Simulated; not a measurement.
# How much do the gradients of ZnB2H8 depend on the method?

Cell: a computed structure from the Materials Project (it need not be an observed phase), taken as it stands.

```cif
data_ZnB2H8
_symmetry_space_group_name_H-M 'Pmc2_1'
_symmetry_Int_Tables_number 26
_cell_length_a 4.2036
_cell_length_b 5.6188
_cell_length_c 8.0022
_cell_angle_alpha 90.000
_cell_angle_beta 90.000
_cell_angle_gamma 90.000
loop_
_atom_site_label
_atom_site_type_symbol
_atom_site_symmetry_multiplicity
_atom_site_Wyckoff_symbol
_atom_site_fract_x
_atom_site_fract_y
_atom_site_fract_z
Zn Zn 2 a 0.0000 0.3015 0.0102
B3 B 2 b 0.5000 0.8959 0.4725
B4 B 2 a 0.0000 0.5356 0.2464
H7 H 2 b 0.5000 0.3080 0.9216
H8 H 4 c 0.7234 0.0645 0.0707
H9 H 4 c 0.7525 0.4806 0.1778
H10 H 2 a 0.0000 0.2487 0.7538
H11 H 2 a 0.0000 0.4239 0.3796
H15 H 2 b 0.5000 0.0350 0.3599
```

One atom of each set is listed.

First run. The numbers come from a DFT calculation (PBE, plane waves and PAW, scalar-relativistic, 420 eV cutoff, Γ-centred 7×5×4 k-points, Fermi–Dirac smearing 0.02 eV).

```csv
site,V_zz (10²¹ V/m²),η
Zn,0.52,0.52
B3,1.16,0.52
B4,0.91,0.18
H7,1.76,0.17
H8,1.59,0.30
H9,1.76,0.22
H10,1.81,0.17
H11,1.59,0.32
H15,2.02,0.04
```

Second run. The same atoms and settings, except that the functional is r2SCAN and the cutoff is 500 eV.

Q: Given the first result, estimate the second.

A: 

```
site  V_zz     η  change of V_zz
  Zn  0.60  0.82           +0.08
  B3  1.13  0.58           -0.03
  B4  0.85  0.19           -0.06
  H7  1.75  0.17           -0.01
  H8  1.59  0.30            0.00
  H9  1.76  0.22            0.00
 H10  1.80  0.18           -0.01
 H11  1.59  0.32            0.00
 H15  2.01  0.04           -0.01
```

The largest change of V_zz is on Zn, from 0.52 to 0.60. In per cent, |V_zz| changes by +14 on Zn, -6 to -3 on B, -1 to 0 on H (all sites that start above 0.5). Where |V_zz| stays above 0.1, η moves most on Zn, from 0.52 to 0.82.

The lattice is static: at room temperature BH₄ may turn and average the couplings of its hydrogen.
For the second run: With these PAW files V_zz is typically within 2 to 3 % of all-electron values, but misses above 10 % occur on Zn.

Run times: of two timed runs behind this (inputs of 22 atoms), the shorter needed 28 s of wall time and the longer 56 s, on one thread of Intel Xeon Platinum 8375C (Ice Lake). Launch command: `dft run input.yaml --threads 1 --pin off --max-ram 2560MiB --backend cpu --events-out ev --progress --plain --runs-dir out`. The hosts were shared, and the program was a development build.
